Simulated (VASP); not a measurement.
# ENCUT (eV) for one kind of calculation, pressure against energy difference

VASP 6.6.1, energy and pressure at two fixed cells. Wanted: energy difference within 1 meV/atom; pressure within 0.1 GPa; forces within 0.005 eV/Å; gap on the mesh within 0.01 eV.

For each material the setting was tightened step by step while the others stayed fixed. A value counts as enough if it and every tighter one keep the quantity within half of the tolerance of the tightest run.

| Material | Functional | Energy difference: ENCUT (eV) | Pressure: ENCUT (eV) | Forces: ENCUT (eV) | Gap on the mesh: ENCUT (eV) |
|---|---|---|---|---|---|
| BN (R3m) | rMS-B86bl | 450 | > 1000 | 520 | 450 |
| InAs (R3m) | r2SCAN+rVV10 | ≤ 300 | 450 | ≤ 300 | ≤ 300 |
| C (R-3m) | LDA (PW92) | 700 | > 1000 | 800 | 450 |
| MgO (R3m) | PW86R exchange with PBE correlation | 400 | 900 | ≤ 300 | 700 |
| InP (R3m) | PBE | ≤ 300 | 400 | ≤ 300 | ≤ 300 |
| C (R-3m) | vdW-DF2 | 600 | > 1000 | 800 | 450 |
| GaAs (R3m) | BEEF-vdW | ≤ 300 | 520 | ≤ 300 | ≤ 300 |
| ZnS (R3m) | PBE exchange only | ≤ 300 | 520 | ≤ 300 | 400 |
| CdTe (R3m) | LDA (Wigner) | ≤ 300 | 520 | ≤ 300 | 350 |

A ≤ means that even the loosest run tried was enough; a > means that the value before the tightest run was still off, so the need isn't settled.

In 9 of the 9 series the pressure asks for a tighter value than the energy difference.

Cost: 9 timed runs behind this (inputs of 2 atoms) needed 3.1 min to 1.7 h of wall time each (median 10 min), on 2 to 4 MPI ranks of various AMD EPYC and Intel Xeon processors. Among them: PBE relaxation, 4.6 min on 2 MPI ranks; r2SCAN+rVV10 relaxation, 1.7 h on 4 MPI ranks. The times give a sense of scale, and aren't a controlled comparison. The hosts were shared with other jobs.
